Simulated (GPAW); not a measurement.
# ScAl (P1) in GPAW: convergence with k mesh

Aim: find how far k mesh must go before the results for ScAl settle, at PBEsol. This setting moves, with any that are tied to it; all else stays.

All numbers are computed with GPAW 26.7.0; they aren't measurements. Logs are shortened: lines on timing, memory, paths and dates and some standing lists are left out, and cuts for length are marked. The log counts tension as positive stress, the text compression.

## 1. The cell of the first run

The typed cell holds 2 atoms: a = 3.370 Å, b = 3.370 Å, c = 3.370 Å, α = 90.00°, β = 90.00°, γ = 90.00°.

The cell comes from a database or a generator and needn't be the stable form of this composition.

The cell isn't the ideal one: atoms moved at random, drawn with an rms of 0.15 Å.

## 2. With k mesh 2 × 2 × 2

The input, run.py:

```python
from ase.dft.bandgap import bandgap
from ase.io import read, write
from ase.units import GPa
from gpaw import GPAW, PW, setup_paths

setup_paths.insert(0, '.')

atoms = read('ScAl.xyz')

calc = GPAW(mode=PW(600),
            xc='PBEsol',
            kpts={'size': (2, 2, 2), 'gamma': True},
            occupations={'name': 'fermi-dirac', 'width': 0.05},
            nbands=17,
            convergence={'density': 1e-05, 'energy': 1e-05},
            maxiter=100,
            txt='gpaw.txt')
atoms.calc = calc
energy = atoms.get_potential_energy()
forces = atoms.get_forces()
stress = atoms.get_stress()
calc.write('gs.gpw')
write('result.traj', atoms)
print(f'Energy: {energy:.6f} eV')
print('Forces (eV/A):')
print(forces.round(4))
print('Stress (GPa):', (stress / GPa).round(3))
print('Fermi level:', round(calc.get_fermi_level(), 4), 'eV')
print(f'Gap: {bandgap(calc)[0]:.4f} eV, direct: {bandgap(calc, direct=True)[0]:.4f} eV')
```

The input, ScAl.xyz:

```xyz
2
Lattice="3.3703489700 0.0000000000 0.0000000000 0.0000000000 3.3703489700 0.0000000000 0.0000000000 0.0000000000 3.3703489700" Properties=species:S:1:pos:R:3 pbc="T T T"
Sc     1.5163368533      1.7117530570      1.6098235931
Al     0.0217050474     -0.1073018002      0.0038489385
```

Potentials or basis: PAW data sets generated in the run's folder for this functional, pw.

On the command line:

```
$ gpaw-setup -f PBEsol Al Sc
$ OMP_NUM_THREADS=1 python run.py
```

gpaw.txt:

```text
__  _  _
 | _ |_)|_||  |
 |__||  | ||/\| - 26.7.0

Input parameters:
  mode=PW(ecut=600.0),
  convergence={'density': 1e-05, 'energy': 1e-05},
  kpts=MonkhorstPack(size=(2, 2, 2), gamma=True),
  maxiter=100,
  nbands=17,
  occupations=Occupations(name='fermi-dirac', width=0.05),
  xc=XC(name='PBEsol')

Diagonalizing LCAO Hamiltonian
Converting LCAO to pw mode
   .-------.
  /|       |
 * |       |
 | |  Sc   |
 | Al------.
 |/       /
 *-------*

Atoms  # Å, Bohr magnetons
|   | symbol |        x |         y |        z |    initial magnetic moments |
|---|--------|----------|-----------|----------|-----------------------------|
| 0 |     Sc | 1.516337 |  1.711753 | 1.609824 | ( 0.0000,  0.0000,  0.0000) |
| 1 |     Al | 0.021705 | -0.107302 | 0.003849 | ( 0.0000,  0.0000,  0.0000) |

Unit cell  # Å
| periodic |        x |        y |        z |  lengths |    angles |
|----------|----------|----------|----------|----------|-----------|
|      yes | 3.370349 | 0.000000 | 0.000000 | 3.370349 | 90.000000 |
|      yes | 0.000000 | 3.370349 | 0.000000 | 3.370349 | 90.000000 |
|      yes | 0.000000 | 0.000000 | 3.370349 | 3.370349 | 90.000000 |

Number of symmetries: 1
Symmetry operations  # r_c * U_cc + t_c -> r_c
|   | kind |            matrix            |
|---|------|------------------------------|
| 0 |  E   |  1, 0, 0,  0, 1, 0,  0, 0, 1 |

BZ-sampling:
  Number of BZ points: 8
  Number of IBZ points: 8

  Monkhorst-Pack size: [2, 2, 2]
  Monkhorst-Pack shift: [0.25, 0.25, 0.25]

K-points  # in reciprocal-cell coordinates
|   |                                coordinates |     weight |
|---|--------------------------------------------|------------|
| 0 | (  0.00000000,   0.00000000,   0.00000000) | 0.12500000 |
| 1 | (  0.00000000,   0.00000000,   0.50000000) | 0.12500000 |
| 2 | (  0.00000000,   0.50000000,   0.00000000) | 0.12500000 |
| 3 | (  0.00000000,   0.50000000,   0.50000000) | 0.12500000 |
| 4 | (  0.50000000,   0.00000000,   0.00000000) | 0.12500000 |
| 5 | (  0.50000000,   0.00000000,   0.50000000) | 0.12500000 |
| 6 | (  0.50000000,   0.50000000,   0.00000000) | 0.12500000 |
| 7 | (  0.50000000,   0.50000000,   0.50000000) | 0.12500000 |

Plane wave coefficients: 1328
Cutoff: 600.0 eV

Spin-components: 1 (collinear spins)
Bands:           17
Projectors:      11
Spin-degeneracy: 2
Datatype:        complex128

Parallelization:
  kpt:    1
  domain: 1
  band:   1

Density:
  Valence electrons: 14.0
  Components: 1
  Grid points: [20 20 20]
  Charge: 0.0  # |e|

Potential:
  Grid points: [20 20 20]

species:
  Sc:
    name:    Scandium
    Z:       21.0
    valence: 11
    core:    10
    charge:  0.0  # [|e|]
    compensation charges:
      type: gauss
      rc: 0.39  # [Å]
      lmax: 2
    cutoffs:
      filter: 2.14  # [Å]
      core: 1.08  # [Å]
    projectors
    | kind |    occ | energy [eV] | rcut [Å] |
    |------|--------|-------------|----------|
    |   3s |  2.000 |     -54.868 |    1.228 |
    |   4s |  2.000 |      -4.188 |    1.228 |
    |   3p |  6.000 |     -33.549 |    1.281 |
    |   4p |  0.000 |      -1.451 |    1.281 |
    |   3d |  1.000 |      -3.246 |    1.196 |
    |    d |        |      23.966 |    1.196 |

    Using partial waves for Sc as LCAO basis

  Al:
    name:    Aluminium
    Z:       13.0
    valence: 3
    core:    10
    charge:  0.0  # [|e|]
    compensation charges:
      type: gauss
      rc: 0.34  # [Å]
      lmax: 2
    cutoffs:
      filter: 1.91  # [Å]
      core: 2.36  # [Å]
    projectors
    | kind |    occ | energy [eV] | rcut [Å] |
    |------|--------|-------------|----------|
    |   3s |  2.000 |      -7.715 |    1.085 |
    |   3p |  1.000 |      -2.689 |    1.085 |
    |    s |        |      19.497 |    1.085 |
    |    p |        |      24.522 |    1.085 |
    |    d |        |       0.000 |    1.085 |

    Using partial waves for Al as LCAO basis

Reference energy: -27354.223354  # eV

eigensolver:
  PPCG
  Converge bands: occupied
  niter=2

density mixing:
  MSR1-Mixer
  Pratt-step length: 0.05
  Maximum mixing coefficient: 0.75
  Old densities: 10
  SVD Regularization: 0.005
  Good broyden scale: 1.0
  Trust region scale: 1.0
  Backstep threshold: 4.0
  History deletion threshold: 6.0
  Fourier metric: weight=20.0, sigma=0.015

occupation numbers:
  Fermi-Dirac:
    width: 0.0500  # eV

poisson solver:
  ecut: 4800.0  # eV

xc functional:
  name: PBEsol with 2 nearest neighbor stencil

convergence criteria:
- Maximum integral of absolute [dens]ity change: 1e-05 electrons / valence electron
- Maximum [total energy] change in last 3 cyles: 1e-05 eV / valence electron
- Maximum integral of absolute [eigenst]ate change: 4e-08 eV^2 / valence electron
maximum number of iterations: 100

SCF iterations
|iter     | |      energy | eigst |  dens |
|---------|-|-------------|-------|-------|
|iter:   1| |  -10.465731 | +0.27 |       |
|iter:   2| |  -10.438101 | -2.10 | -1.18 |
|iter:   3| |  -10.304058 | -1.54 | -1.21 |
|iter:   4| |  -10.302119 | -2.44 | -1.77 |
|iter:   5| |  -10.302236 | -3.90 | -2.34 |
|iter:   6| |  -10.302359 | -4.70 | -3.08 |
|iter:   7| |  -10.302357c| -6.02 | -3.66 |
|iter:   8| |  -10.302357c| -7.25 | -4.20 |
|iter:   9| |  -10.302356c| -8.50c| -4.97 |
|iter:  10| |  -10.302356c| -9.40c| -5.99c|

Converged in 10 steps
Energy contributions relative to reference atoms: (reference = -27354.223354)

Energy contributions:
  Kinetic:           7.140969
  Coulomb:          -5.360628
  Zero:              0.129370
  External:          0.000000
  Xc:              -12.209304
  Entropy:          -0.005525
  Spinorbit:         0.000000
  ----------------------------
  Free energy:     -10.305119
  Extrapolated:    -10.302356

dipole moment: (-5.952896, 5.192174, -5.896203)  # |e|*Ang

Fermi level: 6.294
Eigenvalues  # (at kpt = [0.000, 0.000, 0.000])
| band index |      eig [eV] | occ [0-2] |
|------------|---------------|-----------|
|          0 |       -42.598 |     2.000 |
|          1 |       -21.273 |     2.000 |
|          2 |       -21.257 |     2.000 |
|          3 |       -21.244 |     2.000 |
|          4 |        -1.592 |     2.000 |
|          5 |         6.072 |     1.976 |
|          6 |         6.073 |     1.976 |
|          7 |         9.259 |     0.000 |
|          8 |         9.384 |     0.000 |
|          9 |         9.443 |     0.000 |
|         10 |        10.674 |     0.000 |
|         11 |        10.682 |     0.000 |
|         12 |        10.771 |     0.000 |
|         13 |        15.374 |     0.000 |
|         14 |        15.454 |     0.000 |
|        ... |               |           |
|         16 |        22.209 |     0.000 |

No gap
No difference between direct/indirect transitions

Forces  # eV/Ang
|        x |        y |        z |
|----------|----------|----------|
|  1.08482 | -0.78150 |  0.47015 |  # Sc   0
| -1.08483 |  0.78151 | -0.47015 |  # Al   1

Stress tensor  # eV/Ang^3
|         x |         y |         z |
|-----------|-----------|-----------|
|  0.000066 |  0.009759 | -0.005921 |
|  0.009759 | -0.001704 |  0.004327 |
| -0.005921 |  0.004327 | -0.002906 |

# Writing to gs.gpw (mode='')
```

Run time: 4.7 s. Hardware: 1 thread of Arm Neoverse V2, shared host; peak memory 0.13 GiB.

Results:

| Item | Value |
| --- | --- |
| Free energy | -10.3051 eV |
| Pressure | 0.2 GPa |
| Largest force | 1.417 eV/Å |
| Band gap on the k mesh | none (metal or under the smearing width) |

## 3. With k mesh 3 × 3 × 3

Edit run.py of step 2 so:

```diff
@@ -11,3 +11,3 @@
             xc='PBEsol',
-            kpts={'size': (2, 2, 2), 'gamma': True},
+            kpts={'size': (3, 3, 3), 'gamma': True},
             occupations={'name': 'fermi-dirac', 'width': 0.05},
```

ScAl.xyz is that of step 2.

Potentials or basis: PAW data sets generated in the run's folder for this functional, pw.

On the command line:

```
$ gpaw-setup -f PBEsol Al Sc
$ OMP_NUM_THREADS=1 python run.py
```

Wall time 6.1 s (1 thread of Arm Neoverse V2, shared host); peak memory 0.14 GiB.

Results:

| Item | Value |
| --- | --- |
| Free energy | -10.0177 eV |
| Pressure | -1.2 GPa |
| Largest force | 1.245 eV/Å |
| Band gap on the k mesh | 0.42 eV, indirect (least direct gap 1.10 eV) |

## 4. With k mesh 4 × 4 × 4

Edit run.py of step 3 so:

```diff
@@ -11,3 +11,3 @@
             xc='PBEsol',
-            kpts={'size': (3, 3, 3), 'gamma': True},
+            kpts={'size': (4, 4, 4), 'gamma': True},
             occupations={'name': 'fermi-dirac', 'width': 0.05},
```

ScAl.xyz is that of step 3.

On the command line:

```
$ gpaw-setup -f PBEsol Al Sc
$ OMP_NUM_THREADS=1 python run.py
```

Run time: 11 s. Hardware: 1 thread of Arm Neoverse V2, shared host; peak memory 0.15 GiB.

Results (log left out):

* Free energy: -9.9079 eV
* Pressure: 0.2 GPa
* Largest force: 1.312 eV/Å
* Band gap on the k mesh: none (metal or under the smearing width)

## 5. With k mesh 5 × 5 × 5

Edit run.py of step 4 so:

```diff
@@ -11,3 +11,3 @@
             xc='PBEsol',
-            kpts={'size': (4, 4, 4), 'gamma': True},
+            kpts={'size': (5, 5, 5), 'gamma': True},
             occupations={'name': 'fermi-dirac', 'width': 0.05},
```

ScAl.xyz is that of step 4.

On the command line:

```
$ gpaw-setup -f PBEsol Al Sc
$ OMP_NUM_THREADS=1 python run.py
```

Run time: 17 s. Hardware: 1 thread of Arm Neoverse V2, shared host; peak memory 0.17 GiB.

The run converged. Its results:

* Free energy: -9.8610 eV
* Pressure: -0.1 GPa
* Largest force: 1.262 eV/Å
* Band gap on the k mesh: none (metal or under the smearing width)

## 6. With k mesh 6 × 6 × 6

Edit run.py of step 5 so:

```diff
@@ -11,3 +11,3 @@
             xc='PBEsol',
-            kpts={'size': (5, 5, 5), 'gamma': True},
+            kpts={'size': (6, 6, 6), 'gamma': True},
             occupations={'name': 'fermi-dirac', 'width': 0.05},
```

ScAl.xyz is that of step 5.

Potentials or basis: PAW data sets generated in the run's folder for this functional, pw.

On the command line:

```
$ gpaw-setup -f PBEsol Al Sc
$ OMP_NUM_THREADS=1 python run.py
```

Wall time 28 s (1 thread of Arm Neoverse V2, shared host); peak memory 0.2 GiB.

The run converged. Its results:

| Property | Result |
| --- | --- |
| Free energy | -9.8826 eV |
| Pressure | 0.0 GPa |
| Largest force | 1.265 eV/Å |
| Band gap on the k mesh | none (metal or under the smearing width) |

## 7. With k mesh 7 × 7 × 7

Edit run.py of step 6 so:

```diff
@@ -11,3 +11,3 @@
             xc='PBEsol',
-            kpts={'size': (6, 6, 6), 'gamma': True},
+            kpts={'size': (7, 7, 7), 'gamma': True},
             occupations={'name': 'fermi-dirac', 'width': 0.05},
```

ScAl.xyz is that of step 6.

On the command line:

```
$ gpaw-setup -f PBEsol Al Sc
$ OMP_NUM_THREADS=1 python run.py
```

Run time: 42 s. Hardware: 1 thread of Arm Neoverse V2, shared host; peak memory 0.24 GiB.

Results (log left out):

```
Free energy            : -9.8770 eV
Pressure               : -0.1 GPa
Largest force          : 1.274 eV/Å
Band gap on the k mesh : none (metal or under the smearing width)
```

## 8. With k mesh 9 × 9 × 9

Edit run.py of step 7 so:

```diff
@@ -11,3 +11,3 @@
             xc='PBEsol',
-            kpts={'size': (7, 7, 7), 'gamma': True},
+            kpts={'size': (9, 9, 9), 'gamma': True},
             occupations={'name': 'fermi-dirac', 'width': 0.05},
```

ScAl.xyz is that of step 7.

On the command line:

```
$ gpaw-setup -f PBEsol Al Sc
$ OMP_NUM_THREADS=1 python run.py
```

Wall time 85 s (1 thread of Arm Neoverse V2, shared host); peak memory 0.37 GiB.

Results (log left out):

| Item | Value |
| --- | --- |
| Free energy | -9.8882 eV |
| Pressure | -0.2 GPa |
| Largest force | 1.266 eV/Å |
| Band gap on the k mesh | none (metal or under the smearing width) |

## 9. Summary

```csv
k mesh,"energy less the tightest run, at zero smearing (meV/atom)",pressure (GPa),largest force (eV/Å),gap on the mesh (eV),SCF cycles,CPU time (s),peak memory (GiB)
2 × 2 × 2,-208.52,0.24,1.417,0.000,10,4.7,0.13
3 × 3 × 3,-65.35,-1.22,1.245,0.421,10,6.1,0.14
4 × 4 × 4,-10.10,0.23,1.312,0.000,10,11,0.15
5 × 5 × 5,14.41,-0.14,1.262,0.000,10,17,0.17
6 × 6 × 6,3.23,-0.04,1.265,0.000,10,28,0.2
7 × 7 × 7,6.79,-0.11,1.274,0.000,10,42,0.24
9 × 9 × 9,0.00,-0.17,1.266,0.000,10,85,0.37
```

Against the tightest run, the pressure stays within 0.1 GPa from 7 × 7 × 7 on; the gap on the mesh stays within 0.01 eV from 4 × 4 × 4 on. Not settled before the last step: the energy (to 1 meV/atom), the largest force (to 0.005 eV/Å). Meshes of other sizes hit other points, so gaps and Fermi surfaces needn't settle smoothly. The tightest run that finished is the yardstick and may itself not be fully converged.
